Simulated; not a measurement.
# SiO2 (Ima2): tuning --threads

Aim: find the choice of --threads that runs SiO2 fastest, at PBE. This setting moves, with any that are tied to it; all else stays.

Everything below comes from runs of the program. Logs are shortened: lines on timing, memory, paths and dates and some standing lists are left out, and cuts for length are marked.

**1. Starting point**

The structure is orthorhombic, space group Ima2 (No. 46). The conventional cell has a = 10.217 Å, b = 7.958 Å, c = 4.957 Å, α = 90.00°, β = 90.00°, γ = 90.00°. Si (site symmetry 1) is surrounded by 4 O at 1.61 to 1.62 Å. Around O (site symmetry 2) lie 2 Si at 1.61 Å. Around O (site symmetry m) lie 2 Si at 1.62 Å. O (site symmetry 1) is surrounded by 2 Si at 1.62 Å.

**2. With --threads 56**

input.yaml

```yaml
crystal:
  lattice:
    - [-5.1085, 3.97895, 2.47825]
    - [5.1085, -3.97895, 2.47825]
    - [5.1085, 3.97895, -2.47825]
  atoms:
    - { symbol: Si, position: [0.1434, 0.89817, 0.04157] }
    - { symbol: Si, position: [0.8566, 0.10183, 0.95843] }
    - { symbol: Si, position: [0.1434, 0.60183, 0.74523] }
    - { symbol: Si, position: [0.8566, 0.39817, 0.25477] }
    - { symbol: O, position: [0.90569, 0.90569, 0.0] }
    - { symbol: O, position: [0.90569, 0.40569, 0.5] }
    - { symbol: O, position: [0.0339, 0.70843, 0.82547] }
    - { symbol: O, position: [0.88296, 0.20843, 0.17453] }
    - { symbol: O, position: [0.12464, 0.7359, 0.23008] }
    - { symbol: O, position: [0.50582, 0.89456, 0.76992] }
    - { symbol: O, position: [0.12464, 0.39456, 0.88874] }
    - { symbol: O, position: [0.50582, 0.2359, 0.11126] }
hamiltonian:
  xc: pbe
  pseudopotentials: { kind: paw }
kpoints:
  mp_grid: { grid: [5, 5, 5] }
scf:
  occupations: { method: gaussian, width: 0.1 }
output:
  forces: true
  stress: true
  eigenvalues: true
```

Potentials or basis: built-in PAW.

Launch:

```bash
$ dft run input.yaml --threads 56 --pin off --max-ram 65536MiB --backend cpu --events-out ev --progress --plain --runs-dir out
```

The program printed:

```text
Warning: RAYON_NUM_THREADS=56 ignored (pool sized by the plan → 56); use --threads N
Engine: dft, aarch64-unknown-linux-gnu
Pseudopotentials: kind: paw
Pseudopotential: Si, paw, valence charge 4, recommended cutoff 420 eV (normal), Si.paw
Pseudopotential: O, paw, valence charge 6, recommended cutoff 420 eV (normal), O.paw
Functional definition: PBE
  parameter kappa = 0.804
  parameter beta = 0.06672455060314922
  exchange = pbe_x(kappa = kappa, mu = beta*pi^2/3)
  correlation = pbe_c(beta = beta)
Crystal: 12 atoms, lattice volume = 201.496 Å³
Basis set: ecut = 420 eV, 3965 PW (Γ), exchange–correlation on 96×96×96 points (8 copies of the dense FFT grid, shifted against one another)
Bands: 44, of which v1, the nominal top of the filled ones, is band 32 counted from 1 (31 counted from 0)
Symmetry: 4 space group operations
Space group: Ima2 (ITA 46), of the structure as read, at distance tolerance 5.9e-5 Å
k-points: 27 of 125 (time reversal used)
Non-local potential: Si, projectors of the file, l = 0: 2, l = 1: 2, l = 2: 2
Non-local potential: O, projectors of the file, l = 0: 2, l = 1: 2, l = 2: 1
PAW form: soft (Blöchl's): semilocal exchange-correlation on the pseudo side does not see the compensation charge
PAW one-centre angular grid: Si, 110 points (default); XC on 64 Gauss nodes
PAW one-centre angular grid: O, 110 points (default); XC on 64 Gauss nodes
Initial density: superposition of atomic densities (neutral atoms: chi_scale 0, normalization atom), corrected by the library's trained network
Initial wavefunctions: pseudopotential atomic-orbital guess
Functional: x = pbe(κ = 0.804, μ = 0.2195149727645171), c = pbe(β = 0.06672455060314922)
SCF iter   1: F=—  HF=-7096.143828 eV  |F-HF|=—  |Δ(HF+E_count)|=         —  Δρ=1.34e-3  dr2=3.64e-3  ethr=1.77e-3  ⟨swp⟩=7.6  Hψ=6409  notcnv=0  defer=13
preconditioner: auto → Resta (q_TF=auto, 2.254 Å⁻¹)  ε∞=2.6  [insulator: Δε(μ)=5.792 eV  Ē_g=16.495 eV  σ=0.100 eV  W_gap=1.00  n_scr=44 (ndim 8)  ℏωp=20.9 eV  f_vac=0.319  D(μ)=0.00/eV (n_scr^D=0)  ε∞_Penn≈2.6  vacuum switching on, ρ_ref=2.0e-2 e/Å³]
SCF iter   2: F=—  HF=-7096.149528 eV  |F-HF|=—  |Δ(HF+E_count)|=   5.70e-3  Δρ=6.63e-4  dr2=7.59e-4  ethr=5.69e-6  ⟨swp⟩=2.0  Hψ=2324  notcnv=0  defer=78
SCF iter   3: F=—  HF=-7096.151572 eV  |F-HF|=—  |Δ(HF+E_count)|=   2.04e-3  Δρ=2.52e-4  dr2=1.54e-4  ethr=1.19e-6  ⟨swp⟩=2.0  Hψ=1843  notcnv=0  defer=21
automatic band count: iteration 3 solves 41 bands in place of 44: the levels show a gap, and the empty bands left out lie too high to hold charge; the band table lists the bands solved (type scf.n_extra_bands for more)
SCF iter   4: F=—  HF=-7096.151584 eV  |F-HF|=—  |Δ(HF+E_count)|=   1.29e-5  Δρ=7.64e-5  dr2=8.52e-6  ethr=2.40e-7  ⟨swp⟩=2.0  Hψ=1685  notcnv=0  defer=21
SCF iter   5: F=—  HF=-7096.151433 eV  |F-HF|=—  |Δ(HF+E_count)|=   1.51e-4  Δρ=2.51e-5  dr2=7.66e-7  ethr=1.33e-8  ⟨swp⟩=2.0  Hψ=1731  notcnv=0  defer=31
SCF iter   6: F=—  HF=-7096.151433 eV  |F-HF|=—  |Δ(HF+E_count)|=   3.28e-7  Δρ=1.08e-5  dr2=1.67e-7  ethr=1.56e-10  ⟨swp⟩=11.5  Hψ=5843  notcnv=0
SCF iter   7: F=-7096.151433 eV  HF=-7096.151433 eV  |F-HF|=2.14e-9  |Δ(HF+E_count)|=   3.46e-8  Δρ=2.12e-6  dr2=4.82e-9  ethr=1.56e-10  ⟨swp⟩=4.3  Hψ=3793  notcnv=0
SCF 1 converged in 7 iterations: F = -7096.151433 eV  dr2 = 4.82e-9
SCF converged after 7 iterations
Free energy (F): -7096.151433 eV
Harris-Foulkes:  -7096.151433 eV  (|F-HF|=2.14e-9)
Internal energy: -7096.151433 eV  (E = F + TS)
E sigma→0 (E₀):  -7096.151433 eV
Fermi energy:    2.798998 eV
--- Per-component energies (eV) ---
  E_band       = -440.092326
  E_kinetic    = 1609.736705
  E_local      = -5708.975426  (includes V_loc(G=0)·N_el)
  E_nonlocal   = 480.856965
  E_hartree    = 2216.453790
  E_xc         = -817.328244
  E_vxc        = -948.682280  (∫ρ·V_xc dr)
  E_paw        = -3324.615080  (= ΣΔE_a)
  E_vpaw       = -305.957598  (= ΣTr[D̂ρ^β])
  E_aug_tail   = 0.020746  (compensation charges beyond the density's cutoff)
  E_ewald      = -1552.300889
  E_smearing   = -0.000000  (= −TS)
  E_closure    = -0.000000  (closes the sum)
  Σ components = -7096.151433   (vs F -7096.151433, Δ=0.00e0)
--- Forces (eV/Å), atoms counted from 1 ---
  atom   1  Si     0.17198015    -0.11216954     0.02989177
  atom   2  Si    -0.17198015     0.11216954     0.02989177
  atom   3  Si    -0.17198015    -0.11216954     0.02989177
  atom   4  Si     0.17198015     0.11216954     0.02989177
  atom   5  O      0.00000000     0.00000000     0.11506602
  atom   6  O      0.00000000     0.00000000     0.11506602
  atom   7  O      0.00000000    -0.37829998    -0.15716337
  atom   8  O      0.00000000     0.37829998    -0.15716337
  atom   9  O      0.15275590     0.11570430    -0.00884070
  atom  10  O     -0.15275590    -0.11570430    -0.00884070
  atom  11  O     -0.15275590     0.11570430    -0.00884070
  atom  12  O      0.15275590    -0.11570430    -0.00884070
  max |Σ_I F_I| component: 9.57e-6 eV/Å
--- Stress (GPa, compression-positive) ---
        2.980163       0.000000       0.000000
        0.000000       3.414289       0.000000
        0.000000       0.000000       2.571455
  P = ⅓ Tr σ = 2.9886 GPa (29.886 kbar)
--- Band table (eV; the first three rows and the last of 27) ---
  k-point 0: bands = ["-19.4418", "-18.4679", "-17.9811", "-17.9405", "-17.4068", "-17.3439", "-17.3296", "-17.2877", "-8.1643", "-7.9454", "-7.4898", "-5.6037", "-5.5451", "-5.2532", "-5.2446", "-4.7243", "-3.5532", "-2.8717", "-2.5916", "-2.3568", "-2.0346", "-1.9026", "-1.8432", "-1.6847", "-1.5392", "-1.3405", "-1.2989", "-1.1128", "-0.9088", "-0.7537", "-0.4945", "-0.3318", "5.6772", "9.0646", "9.2337", "9.2890", "9.4106", "9.6722", "9.7004", "9.8637", "10.0500"]
  k-point 1: bands = ["-19.3983", "-18.5908", "-18.0641", "-17.7813", "-17.3913", "-17.3521", "-17.3218", "-17.2903", "-8.4145", "-7.9495", "-7.1670", "-5.6505", "-5.4944", "-5.2734", "-5.2039", "-4.7904", "-3.5267", "-2.8911", "-2.5833", "-2.3537", "-2.0769", "-1.9727", "-1.8958", "-1.6980", "-1.5521", "-1.3694", "-1.3326", "-1.0216", "-0.9325", "-0.7014", "-0.4772", "-0.2901", "5.9236", "8.4774", "9.1843", "9.2995", "9.3384", "9.6674", "9.8172", "10.1723", "10.3173"]
  k-point 2: bands = ["-19.3019", "-18.7887", "-18.0882", "-17.6695", "-17.3601", "-17.3507", "-17.3173", "-17.2985", "-8.6657", "-7.9427", "-6.7877", "-5.7493", "-5.4018", "-5.2819", "-5.1155", "-4.9521", "-3.4680", "-2.9354", "-2.5300", "-2.3383", "-2.3168", "-2.0737", "-1.8202", "-1.7378", "-1.5685", "-1.4476", "-1.3392", "-1.0123", "-0.8318", "-0.7129", "-0.3926", "-0.2422", "6.5491", "7.5727", "9.0938", "9.2721", "9.4377", "9.7917", "9.8532", "10.1096", "10.3785"]
  k-point 26: bands = ["-19.1569", "-18.8553", "-18.4354", "-17.3923", "-17.3708", "-17.3336", "-17.3040", "-17.2974", "-9.1504", "-7.3253", "-6.6364", "-5.8881", "-5.6409", "-5.3359", "-5.0529", "-4.7622", "-3.3959", "-3.1228", "-2.5268", "-2.4702", "-2.2441", "-2.0841", "-1.9736", "-1.7823", "-1.5373", "-1.4092", "-1.2602", "-1.1013", "-1.0351", "-0.6420", "-0.1747", "-0.1682", "7.0095", "8.2333", "8.3051", "8.6081", "9.2641", "9.5222", "10.2865", "10.3998", "10.5466"]
```

It took 1.4 s on 56 threads of Arm Neoverse N1, host not shared; peak memory 1.4 GiB.

Results:

```yaml
Free_energy: -7096.1514 eV
Pressure: 3.0 GPa
Largest_force: 0.410 eV/Å
Band_gap_on_the_k_mesh: 5.76 eV, indirect (least direct gap 6.01 eV)
```

**3. With --threads 32**

input.yaml is that of step 2.

Potentials or basis: built-in PAW.

Launch:

```bash
$ dft run input.yaml --threads 32 --pin off --max-ram 65536MiB --backend cpu --events-out ev --progress --plain --runs-dir out
```

Wall time 1.7 s (32 threads of Arm Neoverse N1, host not shared); peak memory 1.3 GiB.

The run converged. Its results:

* Free energy: -7096.1514 eV
* Pressure: 3.0 GPa
* Largest force: 0.410 eV/Å
* Band gap on the k mesh: 5.76 eV, indirect (least direct gap 6.01 eV)

**4. With --threads 16**

input.yaml is that of step 3.

Launch:

```bash
$ dft run input.yaml --threads 16 --pin off --max-ram 65536MiB --backend cpu --events-out ev --progress --plain --runs-dir out
```

Wall time 2.8 s (16 threads of Arm Neoverse N1, host not shared); peak memory 0.97 GiB.

The run converged. Its results:

```yaml
Free_energy: -7096.1514 eV
Pressure: 3.0 GPa
Largest_force: 0.410 eV/Å
Band_gap_on_the_k_mesh: 5.76 eV, indirect (least direct gap 6.01 eV)
```

**5. With --threads 8**

input.yaml is that of step 4.

Launch:

```bash
$ dft run input.yaml --threads 8 --pin off --max-ram 65536MiB --backend cpu --events-out ev --progress --plain --runs-dir out
```

It took 5.1 s on 8 threads of Arm Neoverse N1, host not shared; peak memory 0.72 GiB.

The run converged. Its results:

```
Free energy            : -7096.1514 eV
Pressure               : 3.0 GPa
Largest force          : 0.410 eV/Å
Band gap on the k mesh : 5.76 eV, indirect (least direct gap 6.01 eV)
```

**6. With --threads 4**

input.yaml is that of step 5.

Potentials or basis: built-in PAW.

Launch:

```bash
$ dft run input.yaml --threads 4 --pin off --max-ram 65536MiB --backend cpu --events-out ev --progress --plain --runs-dir out
```

Wall time 9.6 s (4 threads of Arm Neoverse N1, host not shared); peak memory 0.59 GiB.

It converged, with:

```yaml
Free_energy: -7096.1514 eV
Pressure: 3.0 GPa
Largest_force: 0.410 eV/Å
Band_gap_on_the_k_mesh: 5.76 eV, indirect (least direct gap 6.01 eV)
```

**7. With --threads 2**

input.yaml is that of step 6.

Launch:

```bash
$ dft run input.yaml --threads 2 --pin off --max-ram 65536MiB --backend cpu --events-out ev --progress --plain --runs-dir out
```

Wall time 19 s (2 threads of Arm Neoverse N1, host not shared); peak memory 0.49 GiB.

The run converged. Its results:

* Free energy: -7096.1514 eV
* Pressure: 3.0 GPa
* Largest force: 0.410 eV/Å
* Band gap on the k mesh: 5.76 eV, indirect (least direct gap 6.01 eV)

**8. With --threads 1**

input.yaml is that of step 7.

Launch:

```bash
$ dft run input.yaml --threads 1 --pin off --max-ram 65536MiB --backend cpu --events-out ev --progress --plain --runs-dir out
```

Wall time 37 s (1 thread of Arm Neoverse N1, host not shared); peak memory 0.46 GiB.

Results (log left out):

```yaml
Free_energy: -7096.1514 eV
Pressure: 3.0 GPa
Largest_force: 0.410 eV/Å
Band_gap_on_the_k_mesh: 5.76 eV, indirect (least direct gap 6.01 eV)
```

**9. The series at a glance**

| --threads | energy less the last converged row (meV/atom) | SCF cycles | wall time (s) | peak memory (GiB) |
| --- | --- | --- | --- | --- |
| 56 | 0.00 | 7 | 1.4 | 1.4 |
| 32 | 0.00 | 7 | 1.7 | 1.3 |
| 16 | 0.00 | 7 | 2.8 | 0.97 |
| 8 | 0.00 | 7 | 5.1 | 0.72 |
| 4 | 0.00 | 7 | 9.6 | 0.59 |
| 2 | 0.00 | 7 | 19 | 0.49 |
| 1 | 0.00 | 7 | 37 | 0.46 |

Fastest here: 56 (1.4 s); slowest of those that converged: 1 (37 s). These are single runs, one after another on one machine, so differences under about a fifth mean little.

Caveats: odd divisions of the mesh miss points on the zone boundary, where band edges often lie, so the gap on the mesh can be too wide.
